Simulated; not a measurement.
Runs of the program on CrB2. The structure is hexagonal, space group P6/mmm (No. 191). The conventional cell has a = 2.970 Å, b = 2.970 Å, c = 3.070 Å, α = 90.00°, β = 90.00°, γ = 120.00°. Cr (site symmetry 6/mmm) is surrounded by 12 B at 2.30 Å. B (site symmetry -6m2) has 3 B at 1.71 Å as nearest neighbours.

| task | level | U | k mesh | cutoff (eV) | smearing | hubbard projectors | double counting | atoms under strain | gap on the mesh (eV) | pressure (GPa) | moment (μB) |
| --- | --- | --- | --- | --- | --- | --- | --- | --- | --- | --- | --- |
| single point | r2SCAN+U | Cr d U = 4.8 eV | 10 × 10 × 9 | 500 | gaussian 0.05 eV | ortho-atomic (the default) | fll (the default) | - | none | 28.5 | 2.96 |
| elastic constants | PBEsol | - | 7 × 7 × 7 | 420 | fermi-dirac 0.05 eV | - | - | relaxed | none | (a) | 1.31 |
| single point | LDA | - | 10 × 10 × 9 | 420 | gaussian 0.05 eV | - | - | - | none | -19.5 | 0.91 |
| phonons | PBEsol | - | 7 × 7 × 7 | 420 | fermi-dirac 0.05 eV | - | - | - | none | - | 1.31 |

Alike in all rows: potentials or basis built-in PAW; spin collinear, ferromagnetic start; cell as given.

Q: Estimate the missing entries.

A: (a) -10.3.

Caveats: a cell with one magnetic atom can't hold antiferromagnetic order, which such compounds often take; the PAW data sets come from PBE, with cores solved anew for the run's functional, which leaves a small shift of forces and pressure; the magnetic or orbital state may not be the lowest (some runs); the pressure on the cell as given is tens of GPa (some runs); the U is typed as a test and isn't derived for this compound (some runs); the cell is more than 3 GPa from zero pressure, which shifts response properties (some runs); elastic constants of metals need much finer meshes, so these are rough (some runs).

A gap of «none» marks a metal or a gap under the smearing width.

Runs at the PBE level aren't shown here.

Wall times: LDA single point (3 atoms), 2.6 s; PBEsol phonon run, 9.1 s; PBEsol elastic-constant run (3 atoms), 18 s; r2SCAN+U single point (3 atoms), 59 s. They ran on 2 threads of AMD EPYC 7R13 (Zen 3). Launch command: `dft run input.yaml --threads 2 --pin off --max-ram 5632MiB --backend cpu --events-out ev --progress --plain --runs-dir out`. Each time covers all that its run computed. The hosts were shared, so the times are rough. The program was a development build.
